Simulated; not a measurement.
The system is Fe.

```xyz
1
Lattice="0.0247 1.7403 1.7688 1.7694 0.0076 1.7859 1.7913 1.7793 -0.0143" Properties=species:S:1:pos:R:3 pbc="T T T"
Fe    0.0000    0.0000    0.0000
```

This isn't the form of Fe at room conditions, which is bcc.

The cell isn't the ideal one: cell sheared at random, sigma 0.01, atoms nudged by 0.01 Å.

Base run:

| Property | Result |
| --- | --- |
| Program | unnamed code |
| Functional | PBE |
| Potentials or basis | built-in PAW |
| Cutoff | 420 eV (not typed: the program's choice for these potentials) |
| k mesh | 13 × 13 × 13 |
| Occupations | fermi-dirac, width 0.05 eV |
| Spin | no spin polarisation |

Its results: band gap on the k mesh none (metal or under the smearing width); pressure -18.1 GPa.

Question: The run is repeated on the same cell with these changes: spin from no spin polarisation to collinear spin, ferromagnetic start. What comes out?

Answer: Band gap on the k mesh none (metal or under the smearing width); pressure -9.5 GPa; net moment 1.15 μB per cell; site moments Fe +1.17 μB.

Caveats: the moment fell far below its start of 4.5 μB, so a state of higher moment may lie lower in energy (some runs).

Cost: of two timed runs behind this (PBE single point), the shorter took 2.4 s of wall time and the longer 27 s, on 2 threads of AMD EPYC 9B45 (Zen 5). Launch command: `dft run input.yaml --threads 2 --pin off --max-ram 5632MiB --backend cpu --events-out ev --progress --plain --runs-dir out`. The hosts were shared with other jobs. The program was a development build.
